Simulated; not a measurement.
Input and command of a plane-wave DFT calculation:

```yaml
crystal:
  lattice:
    - [3.9927555474, 0.0390944268, -0.0015170863]
    - [2.0286339472, 3.5061199793, -0.0432536214]
    - [0.0130261008, -0.0928667033, 9.9674359045]
  atoms:
    - { symbol: In, position: [0.3554261357, 0.3318530631, 0.8147120231] }
    - { symbol: In, position: [0.6506918033, 0.6951385058, 0.1799277497] }
    - { symbol: Se, position: [0.0054057974, 0.0102301845, 0.0036105421] }
    - { symbol: Se, position: [0.3210995875, 0.3479598673, 0.3308225673] }
    - { symbol: Se, position: [0.6796895433, 0.6679353252, 0.6745744146] }
basis:
  ecutwfc: 420
kpoints:
  mp_grid: { grid: [4, 4, 1] }
hamiltonian:
  xc: pbe
scf:
  occupations: { method: gaussian, width: 0.01 }
output:
  forces: true
  stress: true
  eigenvalues: true
```

```bash
dft run input.yaml --threads 1 --pin off --max-ram 2560MiB --backend cpu --events-out ev --progress --plain --runs-dir out
```

Processor: Intel(R) Xeon(R) 6975P-C (Granite Rapids), 1 thread, on a host shared with other jobs.

Q: Estimate time, memory and problem size.

A: About 2.6 s on 1 thread of Intel(R) Xeon(R) 6975P-C (Granite Rapids), on a shared host, peak memory 0.41 GiB. It solves 45 bands at 10 k points (the mesh reduced by the symmetry that the task leaves, which can be less than the crystal's) with about 2717 plane waves, in 8 SCF iterations.
